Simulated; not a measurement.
**An elastic constant from a strain scan in In₃GaN₄**

Level of theory: DFT PBE, scalar-relativistic, plane waves, PAW. Settings: plane waves to 420 eV, k-mesh 12×12×4 (Γ-centred), Gaussian smearing 0.15 eV. No spin polarisation. Energies are free energies at this smearing, counted from the undisturbed cell; pressure is positive in compression.

The starting cell (relaxed at this level; it needn't be the usual structure):

```xyz
8
Lattice="3.4906 0.0000 0.0000 -1.7453 3.0230 0.0000 0.0000 0.0000 11.3656" Properties=species:S:1:pos:R:3 pbc="T T T"
In   -1.7453    3.0230    8.5187
In    0.0000    2.0153    0.0996
In    0.0000    2.0153    5.5702
Ga   -1.7453    3.0230    2.8027
N    -1.7453    3.0230    0.8505
N    -1.7453    3.0230    6.3394
N     0.0000    2.0153    3.3671
N     0.0000    2.0153    9.2853
```

The cell is strained by ε times the Voigt pattern (0, 1, 0, 0, 0, 0) (xx, yy, zz, yz, xz, xy; engineering shear) with fractional coordinates fixed. The cell holds 8 atoms in V0 = 119.93 Å³. The stress column is τ = (1/V0) dE/dε, got from the stress tensor σ (compression positive) at each point as −det(1 + εP) σ : P(1 + εP)⁻¹, with P the pattern as a tensor.

| ε | ΔE (meV/atom) | τ (GPa) |
| --- | --- | --- |
| -0.0400 | 22.033 | -12.427 |
| -0.0300 | 12.046 | -8.945 |
| -0.0200 | 5.209 | -5.724 |
| -0.0100 | 1.264 | -2.745 |
| 0.0000 | 0.000 | 0.006 |
| 0.0100 | 1.201 | 2.544 |
| 0.0200 | 4.698 | 4.884 |
| 0.0300 | 10.290 | 7.036 |
| 0.0400 | ? | ? |

Task: Which combination of elastic constants does this scan measure, and how large is it?

Result: For small ε, τ = τ0 + Kε with K = pᵀCp, which for this pattern is C22 in the Cartesian frame shown. The parabola through τ at ε = -0.0100, 0 and 0.0100 has slope K = 264 GPa at zero. The energies per cell, E = NΔE, of the same two points give K = 2[E(ε₊)/ε₊ − E(ε₋)/ε₋]/[(ε₊ − ε₋)V0] = 263 GPa, in agreement. These are clamped-ion values.

Task: Predict the withheld row at ε = 0.0400 from the harmonic law, and compare.

Result: ΔE = V0(τ0 ε + Kε²/2)/N = 19.819 meV/atom and τ = 10.58 GPa. The calculation gives 17.814 meV/atom and 9.02 GPa: the energy lies 10 % below the harmonic value, as bonds soften when stretched.

Forces appear on the atoms along this scan, and letting them relax would lower the energy and soften the response. In a metal these slopes depend on the k mesh and the smearing.

Cost: 9 runs of about 11 core-minutes in all, on Intel Xeon Platinum 8259CL (Skylake/Cascade Lake) (shared hosts).